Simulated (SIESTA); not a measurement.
# K2Se in SIESTA: the effect of functional

Crystal: K2Se.

```xyz
3
Lattice="0.0000 3.8380 3.8380 3.8380 0.0000 3.8380 3.8380 3.8380 0.0000" Properties=species:S:1:pos:R:3 pbc="T T T"
Se    0.0000    0.0000    0.0000
K     5.7570    5.7570    5.7570
K     1.9190    1.9190    1.9190
```

Alike in all runs:

```yaml
Program: SIESTA 5.4.2
Task: band structure
Basis: DZP (energy shift 0.003 Ry; two zetas on semicore shells; d shell added on K)
Grid_cutoff: 800 Ry
Energy_shift: 0.003 Ry
k_mesh: 6 × 6 × 6
Occupations: fermi-dirac, width 0.05 eV
Spin: no spin polarisation
```

```tsv
functional	potentials or basis	gap on the mesh (eV)	pressure (GPa)
AM05	PseudoDojo 0.4 standard (PBEsol files)	2.28	0.2
BLYP	PseudoDojo 0.4 standard (PBE files)	?	?
vdW-DF-cx	PseudoDojo 0.4 standard (PBE files)	2.25	0.0
```

Q: What does the run with functional BLYP give?

A: gap on the mesh 2.25 eV; pressure 1.3 GPa.

Caveats: the potentials were made for another functional, which shifts forces and pressure; the basis of atomic orbitals isn't converged, which shifts pressures, moduli and gaps.

Wall-clock times with 3 atoms in the input: AM05 band structure, 45 s; BLYP band structure, 45 s; vdW-DF-cx band structure, 96 s. They ran on one thread of Intel Xeon 6975P-C (Granite Rapids). Launch command of the longest: `siesta < K2Se.fdf > K2Se.out 2>&1`. This isn't a like-for-like benchmark. The hosts were shared with other jobs, which can slow a run.
